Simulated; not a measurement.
Zr2CN:

```
Zr N C
1.0
     1.64498    0.94973    5.37262
    -1.64498    0.94973    5.37262
     0.00000   -1.89946    5.37262
Zr N C
2 1 1
Direct
  0.25093 0.25093 0.25093
  0.74907 0.74907 0.74907
  0.50000 0.50000 0.50000
  0.00000 0.00000 0.00000
```

The cell comes from a database or a generator and needn't be the stable form of this composition.

Program: an electronic-structure code. Alike in all runs: task band structure; potentials or basis built-in PAW; no spin polarisation; cell as given; k mesh 9 × 9 × 9; cutoff (eV) 420; smearing fermi-dirac 0.05 eV.

Question: Order these runs on this cell by their pressure, lowest first.
A. level PBEsol+U; U Zr d U = 8 eV; hubbard projectors ortho-atomic (the default); double counting fll (the default)
B. level PBEsol+U; U Zr d U = 6 eV; hubbard projectors ortho-atomic (the default); double counting fll (the default)
C. level PBEsol+U; U Zr d U = 4 eV; hubbard projectors ortho-atomic (the default); double counting fll (the default)
D. level PBEsol
E. level PBEsol+U; U Zr d U = 2 eV; hubbard projectors ortho-atomic (the default); double counting fll (the default)

Answer: D (-5.9 GPa), E (-3.5 GPa), C (-0.8 GPa), B (2.1 GPa), A (5.4 GPa).

Caveats: the PAW data sets come from PBE, with cores solved anew for the run's functional, which leaves a small shift of forces and pressure; U without spin polarisation on a metal has little footing (some runs).

Wall times with 4 atoms in the input: PBEsol band structure, 3 s; PBEsol+U band structure (4 runs), 3.7 to 4.3 s each. They ran on 2 threads of Intel Xeon 6975P-C (Granite Rapids). Launch command: `dft run input.yaml --threads 2 --pin off --max-ram 5632MiB --backend cpu --events-out ev --progress --plain --runs-dir out`. This isn't a like-for-like benchmark. The hosts were shared, so the times are rough. The program was a development build.
